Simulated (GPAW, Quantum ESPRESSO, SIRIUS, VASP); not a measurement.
TaF3: programs and potentials compared

```
CELL_PARAMETERS angstrom
3.90120 0.00000 0.00000
0.00000 3.90120 0.00000
0.00000 0.00000 3.90120
ATOMIC_POSITIONS crystal
Ta 0.00000 0.00000 0.00000
F 0.00000 0.00000 0.50000
F 0.00000 0.50000 0.00000
F 0.50000 0.00000 0.00000
```

Alike in all runs: task single point; functional PBEsol; k mesh 7 × 7 × 7; occupations fermi-dirac, width 0.05 eV; no spin polarisation; no spin-orbit coupling. Pressure is positive in compression and, in plane waves, holds the error of the finite cutoff.

```csv
program and potentials,plane-wave cutoff (eV),notes,pressure (GPa)
"GPAW, PAW data sets generated for this functional",800,8.5 valence electrons an atom on average,19.27
"SIRIUS, PseudoDojo 0.4.1 PBEsol standard (scalar relativistic)",1152,8.5 valence electrons an atom on average,19.24
"VASP, PBE PAW files F, Ta_pv, 520 eV",520,potentials made for PBE; 8 valence electrons an atom on average,21.06
"Quantum ESPRESSO, GBRV 1.5 PBEsol",762,8.5 valence electrons an atom on average,20.79
```

The pressure spans 19.24 (SIRIUS, PseudoDojo 0.4.1 PBEsol standard (scalar relativistic)) to 21.06 GPa (VASP, PBE PAW files F, Ta_pv, 520 eV). The cell lies far from this level's equilibrium.

The functional is the same throughout but for its coding, so the spread measures potentials, basis and numerics; runs on potential files found faulty are left out.

Wall-clock with 4 atoms in the input: PBEsol single point in Quantum ESPRESSO, 19 s on 2 MPI ranks. Time covers all that its run computed. The hosts were shared with other jobs. The version of Quantum ESPRESSO was 7.5.
